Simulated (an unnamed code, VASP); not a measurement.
**Mg3ZnO4 in VASP and in the unnamed code**

```
Mg Zn O
1.0
     4.28008    0.00000    0.00000
     0.00000    4.28008    0.00000
     0.00000    0.00000    4.28008
Mg Zn O
3 1 4
Direct
  0.00000 0.50000 0.50000
  0.50000 0.00000 0.50000
  0.50000 0.50000 0.00000
  0.00000 0.00000 0.00000
  0.50000 0.00000 0.00000
  0.50000 0.50000 0.50000
  0.00000 0.00000 0.50000
  0.00000 0.50000 0.00000
```

The cell comes from a database or a generator and needn't be the stable form of this composition.

Alike in both runs: task single point; functional PBEsol; k mesh 4 × 4 × 4; occupations gaussian, width 0.1 eV; no spin polarisation.

|  | VASP | unnamed code |
| --- | --- | --- |
| version | VASP 6.6.1 | unnamed code |
| potentials or method | VASP PAW PBE potentials, release 64 (Mg, Zn, O) | scalar-relativistic, plane waves, PAW |
| plane-wave cutoff (eV) | 520 | 420 |
| valence electrons in the cell | 42 | 66 |

The unnamed code gave:

```
gap on the k mesh at the Fermi level (eV) : 2.03
least direct gap on the mesh (eV)         : 3.06
pressure (GPa)                            : -5.5
```

Task: Estimate VASP's values.

Result: gap on the k mesh at the Fermi level (eV): 2.00; least direct gap on the mesh (eV): 3.04; pressure (GPa): -5.7.

The two sets of potentials don't hold the same shells in valence.

Caveats: the PAW data sets were made with another functional, which shifts forces and pressure a little (VASP). A k mesh can miss the band edges.

Time and hardware:

|  | VASP | unnamed code |
| --- | --- | --- |
| wall time | not given | 0.52 s |
| run on | 1 core | 4 threads |
| processor | AMD EPYC 7R43 (Zen 3) | not recorded |
| launch command | `mpirun -np 1 vasp_std > vasp.out` | `dft run input.yaml --threads 4 --pin off --max-ram 5120MiB --backend cpu --events-out ev --progress --plain --runs-dir out` |

Each time is that of a single run on a shared host, so it is rough. A time includes anything else that the run computed. The unnamed code was a development build.
